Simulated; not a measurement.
# Molecular dynamics of Mg8BO8

input.yaml

```yaml
accuracy: low
crystal:
  lattice:
    - [0.0, 4.305, 4.305]
    - [4.305, 0.0, 4.305]
    - [4.305, 4.305, 0.0]
  atoms:
    - { symbol: Mg, position: [-0.00843649, 0.02503559, -0.0084883] }
    - { symbol: O, position: [0.31283119, 0.06010345, 0.31385849], spin: 0.11 }
    - { symbol: Mg, position: [-0.03438273, 0.0261789, 0.50365218] }
    - { symbol: O, position: [0.24070374, 0.27992371, 0.73961931] }
    - { symbol: Mg, position: [-0.02189105, 0.55058351, -0.02181975] }
    - { symbol: O, position: [0.23542025, 0.7719243, 0.23520362] }
    - { symbol: Mg, position: [-0.02164657, 0.55094521, 0.49263329] }
    - { symbol: O, position: [0.23495312, 0.77165077, 0.75799274] }
    - { symbol: Mg, position: [0.50341467, 0.02595958, -0.03387157] }
    - { symbol: O, position: [0.73961085, 0.28003077, 0.24077863] }
    - { symbol: Mg, position: [0.50371941, 0.02681893, 0.50381289] }
    - { symbol: O, position: [0.73923297, 0.28040058, 0.73904206] }
    - { symbol: Mg, position: [0.4930105, 0.55066728, -0.02172481] }
    - { symbol: O, position: [0.75760952, 0.77229001, 0.23476709] }
    - { symbol: Mg, position: [0.48364762, 0.54945069, 0.48377991] }
    - { symbol: O, position: [0.73906726, 0.78287561, 0.73906741] }
    - { symbol: B, position: [0.22840565, 0.31540922, 0.22807351], spin: 0.09 }
magnetization:
  spin_polarized: true
basis:
  ecutwfc: 500.0
kpoints:
  mp_grid: { grid: [2, 2, 2] }
hamiltonian:
  xc: r2scan
  dispersion: d3bj
  pseudopotentials: { kind: paw, paw: { folder: soft_1 } }
scf:
  occupations: { method: fermi_dirac, width: 0.05 }
  lower_state_search: "off"
md:
  timestep: 1
  n_steps: 90
  ensemble: nvt_langevin
  temperature: 600.0
  initial_velocities: maxwell_boltzmann
  seed: 852294
  friction: 0.02
```

Command:

```bash
$ dft run input.yaml --threads 4 --pin off --max-ram 10240MiB --backend cpu --events-out ev --progress --plain --runs-dir out
```

It starts from a relaxed structure.

Output, in part (step lines):

```
md step     0: t =     0.00 fs  T =   564.7 K  F+E_penalty+E_count = -20137.12748606 eV  E_kin = 1.240896 eV  (18 SCF iters)
md step     1: t =     1.00 fs  T =   600.5 K  F+E_penalty+E_count = -20137.11810698 eV  E_kin = 1.319577 eV  (15 SCF iters)
md step     2: t =     2.00 fs  T =   597.6 K  F+E_penalty+E_count = -20137.09096601 eV  E_kin = 1.313166 eV  (15 SCF iters)
md step     3: t =     3.00 fs  T =   579.0 K  F+E_penalty+E_count = -20137.04707930 eV  E_kin = 1.272405 eV  (14 SCF iters)
md step     4: t =     4.00 fs  T =   529.0 K  F+E_penalty+E_count = -20136.98859707 eV  E_kin = 1.162506 eV  (15 SCF iters)
md step     5: t =     5.00 fs  T =   541.5 K  F+E_penalty+E_count = -20136.91681793 eV  E_kin = 1.190001 eV  (15 SCF iters)
md step     6: t =     6.00 fs  T =   476.0 K  F+E_penalty+E_count = -20136.83430185 eV  E_kin = 1.045928 eV  (15 SCF iters)
md step     7: t =     7.00 fs  T =   405.5 K  F+E_penalty+E_count = -20136.74871463 eV  E_kin = 0.890971 eV  (15 SCF iters)
[... lines left out ...]
md step    90: t =    90.00 fs  T =   409.1 K  F+E_penalty+E_count = -20136.01311982 eV  E_kin = 0.898911 eV  (14 SCF iters)
```

The steps, from the saved trajectory:

```tsv
time (fs)	T (K)	potential energy less start (eV)
0	565	0.000
3	579	0.080
6	476	0.293
9	305	0.555
12	231	0.794
15	225	0.944
18	205	0.962
21	274	0.951
24	321	0.921
27	363	0.895
30	390	0.874
33	387	0.839
36	472	0.812
39	454	0.874
42	386	1.011
45	336	0.992
48	329	1.030
51	389	1.001
54	447	0.866
57	518	0.795
60	535	0.760
63	502	0.756
66	493	0.811
69	411	0.910
72	393	0.993
75	353	1.069
78	440	1.090
81	508	1.082
84	454	1.118
87	395	1.134
90	409	1.114
```

The run went to its last step. The mean temperature of the second half is 27 % below the set value. A run of 0.09 ps of so small a system gives no equilibrium averages. Limits of this set-up: coarse k mesh, a small cell, in which the defect meets its images, a typed lattice constant that wasn't relaxed here, low accuracy level.

Mean squared displacements from the first frame to the last, about the centre of mass: Mg 0.02 Å², O 0.02 Å², B 0.05 Å².

Last frame:

```xyz
17
Lattice="0.0000 4.3050 4.3050 4.3050 0.0000 4.3050 4.3050 4.3050 0.0000" Properties=species:S:1:pos:R:3
Mg 0.002 0.145 0.087
O 1.601 2.554 1.787
Mg 2.161 2.089 0.051
O 4.473 4.249 2.090
Mg 2.396 -0.169 2.138
O 4.404 2.163 4.275
Mg 4.551 2.128 2.130
O 6.476 4.417 4.387
Mg -0.092 2.036 2.244
O 2.209 4.347 4.382
Mg 2.245 4.270 2.380
O 4.287 6.401 4.326
Mg 2.337 2.037 4.538
O 4.307 4.192 6.470
Mg 4.415 4.378 4.417
O 6.543 6.359 6.574
B 2.481 1.939 2.474
```

The run took 21 min on 4 threads of Arm Neoverse V2, on a shared host, peak memory 0.9 GiB.
